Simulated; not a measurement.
**CsCl: do energies and stresses tell the same story?**

The calculation used DFT LDA, scalar-relativistic, plane waves, PAW.

Cutoff 420 eV; k points 6×6×6 on the computed 2-atom cell (Γ-centred); Gaussian smearing, width 0.02 eV; no spin polarisation.

Relaxed cell: Fm-3m, a = 6.737 Å, b = 6.737 Å, c = 6.737 Å, α = 90.00°, β = 90.00°, γ = 90.00°, 2 atoms in the primitive cell. This rock-salt form isn't the usual stable structure of the compound.

Energies at zero smearing and pressures from the stress tensor, at volumes with shape and atoms relaxed:
```csv
V (Å³/atom),E − E(first) (meV/atom),P (GPa)
35.925,0.00,1.409
37.072,-7.24,0.637
38.218,-9.44,-0.002
39.365,-7.47,-0.532
40.511,-2.04,-0.970
```

**Question.** Check P = −dE/dV between neighbouring volumes, and get the bulk modulus from the pressures alone.

**Answer.** With 1 eV/Å³ = 160.2 GPa:
| middle V (Å³/atom) | −ΔE/ΔV (GPa) | mean P (GPa) |
| --- | --- | --- |
| 36.498 | 1.011 | 1.023 |
| 37.645 | 0.308 | 0.318 |
| 38.792 | -0.275 | -0.267 |
| 39.938 | -0.758 | -0.751 |

The two differ by 0.012 GPa at most. The mean of two end pressures misses the average over a step by about ΔV² P″/12, up to 0.012 GPa here; with that taken off 0.000 GPa remains. Around V = 38.218 Å³/atom, the two neighbours give B = −V ΔP/ΔV = 38.218 × 1.169 / 2.293 = 19.5 GPa, against B0 = 19.4 GPa from the Birch–Murnaghan fit of the energies.

Cost: 6 runs of about 0.35 core-minutes in all, on Arm Neoverse V1 (shared hosts).